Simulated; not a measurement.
## Response of NbRu to small distortions

```
Nb Ru
1.0
     3.18400    0.00000    0.00000
     0.00000    3.18400    0.00000
     0.00000    0.00000    3.18400
Nb Ru
1 1
Direct
  0.00000 0.00000 0.00000
  0.50000 0.50000 0.50000
```

Atoms are numbered in the order listed.

Conventional cell: a = 3.184 Å, b = 3.184 Å, c = 3.184 Å, α = 90.00°, β = 90.00°, γ = 90.00°. Nb (atom 1) is surrounded by 8 Ru at 2.76 Å. Ru (atom 2) has 8 Nb at 2.76 Å as nearest neighbours.

The cell is COD entry 1523398, as deposited and not checked against the literature; nothing was relaxed.

Spin polarisation is left out, and whether a magnetic state lies lower isn't shown here.

Method: DFT, PBE, all-electron LAPW, scalar-relativistic.

Settings: a Γ-centred 11×11×11 k mesh, Fermi–Dirac smearing of 0.03 eV, basis error target 0.25 meV/atom, no spin polarisation.

The unchanged cell is at -2.40 GPa.

In a metal, stresses and small energies carry noise from the k mesh.

x, y and z are the Cartesian axes of the cell as listed; fractional coordinates follow a strain, and an engineering shear is twice the off-diagonal strain component.

(1) One change gave: energy change -2 meV/atom; stress change (xx, yy, zz, yz, xz, xy) 0.63, 0.63, -0.94, 0.00, 0.00, 0.00 GPa, compression positive. Which change was it?
A. z strained by -1 % at fixed volume
B. z strained by -3 % at fixed volume
C. atom 2 (Ru) moved by (0.0800, 0.0000, 0.0000) Å

Results:

(1) B. For z strained by -1 % at fixed volume: energy change under 1 meV/atom; stress change (xx, yy, zz, yz, xz, xy) 0.07, 0.07, -0.09, 0.00, 0.00, 0.00 GPa, compression positive. For atom 2 (Ru) moved by (0.0800, 0.0000, 0.0000) Å: energy change +4 meV/atom; stress change (xx, yy, zz, yz, xz, xy) 0.48, 0.36, 0.36, 0.00, 0.00, 0.00 GPa, compression positive; change of the force on Ru2 (-0.239, 0.000, 0.000) eV/Å.

Timing: 4 timed runs behind this (inputs of 2 atoms) took 25 to 99 s of wall time each, on one thread of Arm Neoverse V1 (where recorded). Launch command of the longest: `dft run input.yaml --threads 1 --pin off --max-ram 2048MiB --backend cpu --events-out ev --progress --plain --runs-dir out`. Some hosts were shared, and the program was a development build.
